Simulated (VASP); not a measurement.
Set up this calculation in VASP 6.6.1, as the native input.

- Task: single point
- Functional: PBE
- Potentials or basis: VASP PAW PBE potentials, release 64 (W_sv, O)
- Cutoff: 520 eV
- k mesh: 4 × 4 × 4
- Occupations: gaussian, width 0.1 eV
- Spin: no spin polarisation
- Dipole correction: no
- Further INCAR settings: ALGO = Normal; EDIFF = 1e-06; NBANDS = 42

The structure of WO3 lies in POSCAR:

```
WO3
1.0
    5.3031000000      0.0000000000      0.0000000000
    0.0000000000      5.3031000000      0.0000000000
    0.0000000000      0.0000000000      3.9348000000
W O
2 6
Direct
    0.5000000000      0.0000000000      0.9336000000
    0.0000000000      0.5000000000      0.0664000000
    0.2500000000      0.7500000000      0.0000000000
    0.7500000000      0.7500000000      0.0000000000
    0.7500000000      0.2500000000      0.0000000000
    0.2500000000      0.2500000000      0.0000000000
    0.5000000000      0.0000000000      0.4940000000
    0.0000000000      0.5000000000      0.5060000000
```

The input as run:

INCAR

```
ALGO = Normal
EDIFF = 1E-6
ENCUT = 520
GGA = PE
ISIF = 2
ISMEAR = 0
LASPH = True
LCHARG = False
LREAL = False
LWAVE = False
NBANDS = 42
NELM = 80
PREC = Accurate
SIGMA = 0.1
```

KPOINTS

```
k-points
0
Gamma
  4 4 4
```

Potentials or basis: VASP PAW PBE potentials, release 64 (W_sv, O).

Launch:

```console
$ cat potpaw_PBE.64/W_sv/POTCAR potpaw_PBE.64/O/POTCAR > POTCAR
$ mpirun -np 1 vasp_std > vasp.out
```

It gave:

The pressure is 9.6 GPa. The largest force is 1.519 eV/Å and the band gap on the k mesh is 0.62 eV, indirect (least direct gap 0.63 eV).

Caveat: spin-orbit coupling is left out, which moves the levels of the heavy elements; the cell was measured hot, at 1200 K; forces of over 1 eV/Å show positions far from the minimum, so gaps and moduli don't describe the material at rest.

Wall time 74 s on 1 thread of Intel(R) Xeon(R) Platinum 8488C (Sapphire Rapids), with other jobs on the host, peak memory 0.24 GiB.
